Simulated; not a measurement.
The system is TaN.

```xyz
2
Lattice="0.0000 2.1790 2.1790 2.1790 0.0000 2.1790 2.1790 2.1790 0.0000" Properties=species:S:1:pos:R:3 pbc="T T T"
Ta    2.1790    2.1790    2.1790
N     0.0000    0.0000    0.0000
```

Base run:

```yaml
Program: an electronic-structure code
Functional: PBE
Potentials_or_basis: built-in PAW
Cutoff: "420 eV (not typed: the program's choice for these potentials)"
k_mesh: 7 × 7 × 7
Occupations: gaussian, width 0.05 eV
Spin: collinear spin, ferromagnetic start
Starting_moments: "[0.5, 0.0] μB"
```

Its results: pressure 14.3 GPa.

Problem. The run is repeated on the same cell with these changes: moments at the start from [0.5, 0.0] to [3.0, 0.0]; fixed moment from none to 3 μB. What comes out?

Solution. Pressure 70.0 GPa; site moments Ta +1.02; N +0.72 μB.

Caveats: the starting moments weren't kept (some runs); the pressure on the cell as given is tens of GPa (some runs); the total moment is fixed, so each spin has its own Fermi level (some runs); the thresholds are loose for stress (some runs).

Of two timed runs behind this (PBE single point; inputs of 2 atoms), the shorter took 0.9 s of wall time and the longer 0.98 s, on 2 threads of Arm Neoverse V2. The hosts were shared, and the program was a development build.
